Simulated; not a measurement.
# ¹⁸¹Ta fingerprints of the forms of NaTaO3

Computed with an electronic-structure code: DFT, PBE, plane waves and PAW, scalar-relativistic, 420 eV cutoff. Q(¹⁸¹Ta) = 3170 mb, I = 7/2. The cells come from the Materials Project (computed, not necessarily observed phases), with the atoms as given or relaxed (PBE, cell held). Calculated pressures reach 5 GPa in size in them. Spin–orbit coupling is left out, which moves gradients at and beside heavy atoms (Ta) by some per cent and at some sites by far more.

Q: Rank the structures by their largest ¹⁸¹Ta |C_Q|, smallest first.
A.
NaTaO3
Space group Cmcm (No. 63); a = 7.7255, b = 7.8077, c = 7.8203 Å.

```
site  Wyckoff  site symmetry       x       y       z
 Na1       4c            m2m  0.5000  0.5118  0.2500
 Na3       4c            m2m  0.5000  0.0024  0.2500
  Ta       8d             -1  0.2500  0.7500  0.5000
  O9       8g            ..m  0.7084  0.7435  0.2500
 O13       8f            m..  0.5000  0.2916  0.0404
 O17       8e            2..  0.2935  0.0000  0.5000
```
B.
NaTaO3
```cif
data_NaTaO3
_symmetry_space_group_name_H-M 'Pnma'
_symmetry_Int_Tables_number 62
_cell_length_a 5.5200
_cell_length_b 7.7747
_cell_length_c 5.4539
_cell_angle_alpha 90.000
_cell_angle_beta 90.000
_cell_angle_gamma 90.000
loop_
_atom_site_label
_atom_site_type_symbol
_atom_site_symmetry_multiplicity
_atom_site_Wyckoff_symbol
_atom_site_fract_x
_atom_site_fract_y
_atom_site_fract_z
Na Na 4 c 0.9731 0.7500 0.9955
Ta Ta 4 b 0.0000 0.5000 0.5000
O9 O 8 d 0.7899 0.4631 0.2091
O17 O 4 c 0.5150 0.7500 0.0721
```
C.
NaTaO3
Space group Fd-3m:1 (No. 227); a = 10.4976 Å.

```csv
site,Wyckoff,site symmetry,x,y,z
Na,16c,.-3m,0.6250,0.3750,0.8750
Ta,16d,.-3m,0.1250,0.1250,0.6250
O,48f,2.mm,0.1949,0.5000,0.0000
```

A: A (63.8 MHz), B (146 MHz), C (836 MHz).

Run times: 3 timed runs behind this (inputs of 20 atoms) took 21 to 85 s of wall time each, on one thread of Arm Neoverse V1 or Arm Neoverse V2. Launch command of the longest: `dft run input.yaml --threads 1 --pin off --max-ram 3072MiB --backend cpu --events-out ev --progress --plain --runs-dir out`. The hosts were shared, and the program was a development build.
